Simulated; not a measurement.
CuCl: how the free axis answers a strain

CuCl, P6_3mc, a = 3.818 Å, c = 6.324 Å. This isn't the usual stable structure of the compound. The program: PBE, PAW, 420 eV, Γ-centred 12×12×6 mesh on 4 atoms, Gaussian smearing 0.02 eV; no spin polarisation. Series: biaxial strain in the a-b plane, c and atoms relaxed; x is the strain in per cent. y is the change of c in per cent of 6.324 Å.

```tsv
x (%)	y (%)
-4.5	4.91
-3.0	3.20
-1.5	?
0.0	0.00
1.5	-1.44
3.0	-2.70
4.5	-3.89
```

Task: Fit y = c1 x + c2 x² to the other rows, say what c1 measures, and predict the missing y.

Result: Least squares on the rows shown. y = −0.9802 x + 0.02555 x². With no stress along c, c1 = −2C13/C33 = -0.980. At x = -1.5 the fit asked for gives 1.53 %. The run gave 1.50 %, so the fit is 0.03 % too high, within twice the rms miss on the fitted rows (0.02 %).

Run times: 14 of the runs behind this (inputs of 4 atoms) needed 14 s to 2.3 min of wall time each (median 24 s), on one thread of Arm Neoverse V2 (where recorded). Some hosts were shared, and the program was a development build.
